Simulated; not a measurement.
Set up this calculation, as the native input.

| Quantity | Value |
| --- | --- |
| Task | relaxation of cell and atoms |
| Functional | PBEsol |
| Dispersion | D3(BJ) |
| Potentials or basis | built-in PAW |
| Cutoff | 420 eV (not typed: the program's choice for these potentials) |
| k mesh | 6 × 6 × 6 |
| Occupations | fermi-dirac, width 0.05 eV |
| Spin | no spin polarisation |

The system is Al2O3.

```
Al O
1.0
     4.83556   -2.75217    0.00000
     4.83556    2.75217    0.00000
     0.00000    0.00000    4.92453
Al O
4 6
Direct
  0.00767 0.32864 0.93177
  0.67136 0.99233 0.93177
  0.32864 0.00767 0.43177
  0.99233 0.67136 0.43177
  0.21910 0.78090 0.48915
  0.10106 0.34116 0.58752
  0.65884 0.89894 0.58752
  0.34116 0.10106 0.08752
  0.89894 0.65884 0.08752
  0.78090 0.21910 0.98915
```

Measurements of this composition are mostly on another form, of space group No. 167.

One way to write it, as run:

input.yaml

```yaml
crystal:
  lattice:
    - [4.83555843, -2.75216853, 0.0]
    - [4.83555843, 2.75216853, 0.0]
    - [0.0, 0.0, 4.92453293]
  atoms:
    - { symbol: Al, position: [0.00767102, 0.32863678, 0.93177223] }
    - { symbol: Al, position: [0.67136322, 0.99232898, 0.93177223] }
    - { symbol: Al, position: [0.32863678, 0.00767102, 0.43177223] }
    - { symbol: Al, position: [0.99232898, 0.67136322, 0.43177223] }
    - { symbol: O, position: [0.21910179, 0.78089821, 0.4891512] }
    - { symbol: O, position: [0.10106287, 0.34116399, 0.58752217] }
    - { symbol: O, position: [0.65883601, 0.89893713, 0.58752217] }
    - { symbol: O, position: [0.34116399, 0.10106287, 0.08752217] }
    - { symbol: O, position: [0.89893713, 0.65883601, 0.08752217] }
    - { symbol: O, position: [0.78089821, 0.21910179, 0.9891512] }
hamiltonian:
  xc: pbesol
  pseudopotentials: { kind: paw }
  dispersion: d3bj
kpoints:
  mp_grid: { grid: [6, 6, 6] }
scf:
  occupations: { method: fermi_dirac, width: 0.05 }
output:
  forces: true
  stress: true
  eigenvalues: true
relax:
  f_tol: 0.01
  max_steps: 40
  cell: { stress_tol: 0.05 }
```

Potentials or basis: built-in PAW.

The run is started by

```console
$ dft run input.yaml --threads 4 --pin off --max-ram 11264MiB --backend cpu --events-out ev --progress --plain --runs-dir out
```

It gave:

- Relaxed volume: 12.99 Å³/atom
- Relaxed cell: a = 5.558 Å, b = 5.558 Å, c = 4.903 Å, α = 90.00°, β = 90.00°, γ = 59.07°
- Space group after relaxing (to 0.05 Å): Cmc2_1 (No. 36)
- Energy gained by relaxing: 0.8 meV/atom
- Ionic steps: 9
- Pressure after relaxing: 0.0 GPa
- Band gap on the k mesh: 4.27 eV, direct

Caveat: the plane-wave basis is chosen anew once the cell has moved, so the energies of steps on either side of that aren't comparable; the pressure holds a Pulay correction of +0.6 GPa for the finite cutoff; the PAW data sets come from PBE, with cores solved anew for the run's functional, which leaves a small shift of forces and pressure.

Run time: 48 s on 4 threads of Arm Neoverse V2 (shared host), peak memory 0.52 GiB.
